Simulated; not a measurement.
Cell and atoms are relaxed with the symmetry kept. Start:

```
Sn S
1.0
     2.04235   -5.91049    0.00000
     2.04235    5.91049    0.00000
     0.00000    0.00000    4.08826
Sn S
2 2
Direct
  0.87219 0.12781 0.25000
  0.12781 0.87219 0.75000
  0.65474 0.34526 0.25000
  0.34526 0.65474 0.75000
```

These are results of an electronic-structure code, DFT r2SCAN, scalar-relativistic, plane waves, PAW, not measurements.

Cutoff 500 eV; k points 10×10×10 on the computed 4-atom cell (Γ-centred); Gaussian smearing, width 0.02 eV; no spin polarisation.

Problem. What does it relax to?

Solution. The volume doesn't move by more than 0.01 Å³/atom to 24.68 Å³/atom, and the energy changes by under 0.1 meV/atom. Final structure:
```
Sn S
1.0
     2.04235   -5.91049    0.00000
     2.04235    5.91049    0.00000
     0.00000    0.00000    4.08826
Sn S
2 2
Direct
  0.87219 0.12781 0.25000
  0.12781 0.87219 0.75000
  0.65474 0.34526 0.25000
  0.34526 0.65474 0.75000
```

This form isn't the usual stable structure of the compound, though it has been observed.

A run of the r2SCAN cell relaxation behind this (4 atoms in its input) took 81 s of wall time on one thread (processor not recorded). The program was a development build.
